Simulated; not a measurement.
A crystal relaxed with r2SCAN+rVV10 in a plane-wave code has space group I4/mmm (No. 139) and a = 4.062 Å, c = 7.670 Å.

```
atom  site       x       y       z
  Xx    2a  0.0000  0.0000  0.0000
   F    4e  0.0000  0.0000  0.2462
   F    4c  0.0000  0.5000  0.0000
```

With r2SCAN the valence top lies at X and the conduction bottom at Γ, 4.22 eV higher; the smallest vertical gap, at Γ, is 4.42 eV. HSE06 gives an indirect gap of 5.67 eV, from X to Γ; the least direct gap is 5.86 eV at Γ. The PBE gap is indirect, 3.47 eV (X to Γ), below the direct gap of 3.67 eV at Γ. Meshes: r2SCAN 8×8×8, HSE06 6×6×6, PBE 8×8×8. r2SCAN's ε∞ is 2.4 along all three axes, to this precision.

Q: Which element is Xx?
A. Ge
B. Sn
C. C
D. Hf

A: B. Xx is Sn: SnF₄ (started from an entry of an open crystallographic database). Sn is surrounded by 6 F at 1.89–2.03 Å; F is surrounded by 1 Sn at 1.89 Å; F is surrounded by 2 Sn at 2.03 Å.

Calculated for a static, non-magnetic cell.

Spin-orbit coupling is left out, which matters wherever the heavy atoms make up the band edges.

Time and hardware: 8 timed runs behind this (inputs of 5 atoms) needed 2.5 s to 2.2 min of wall time each (median 40 s), on 2 threads of AMD EPYC 7R13 (Zen 3), plus one NVIDIA H100 GPU for 2 of the runs. The hosts were shared, and the program was a development build.
